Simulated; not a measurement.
**Ga (Cmcm) under several functionals**

Plane-wave DFT with scalar-relativistic PAW potentials. The same structure was relaxed (cell and atoms, symmetry kept) in separate runs at each level. No spin polarisation.

| level | cutoff (eV) | k mesh | V (Å³/atom) | a (Å) | b (Å) | c (Å) | B0 (GPa) |
| --- | --- | --- | --- | --- | --- | --- | --- |
| PBEsol | 420 | 16×16×14 | 17.931 | 2.738 | 7.905 | 3.314 | 62 |
| r2SCAN | 500 | 16×16×14 | 18.147 | 2.739 | 7.910 | 3.351 | 62 |
| PBE | 420 | 16×16×14 | 19.143 | 2.803 | 8.075 | 3.383 | – |

Where does LDA (420 eV, k mesh 16×16×14) fall?

V (Å³/atom) 17.308, a (Å) 2.699, b (Å) 7.788, c (Å) 3.294. Its volume is the smallest of the set. The usual order of volumes, LDA < PBEsol < PBE, holds here (17.308, 17.931, 19.143 Å³/atom). As a rule LDA overbinds; PBEsol, built on the gradient expansion of slowly varying densities, lies between LDA and PBE; PBE's stronger gradient term for exchange weakens bonds. r2SCAN lies 5.2 % under PBE in volume. B0 goes from 61.6 to 62.2 GPa as the volume grows by 1.2 %; on one curve with B' = 5.2 the volume alone, B ∝ V^(−B'), would give 57.9 GPa, and the rest of the difference is the functional's own stiffness.

This form isn't the element's structure at ambient conditions.

Time and hardware: 18 of the runs behind this (inputs of 2 atoms) needed 47 s to 7.3 min of wall time each (median 2 min), on one thread of Arm Neoverse V1 or Intel Xeon Platinum 8488C (Sapphire Rapids). The hosts were shared with other jobs. The program was a development build.
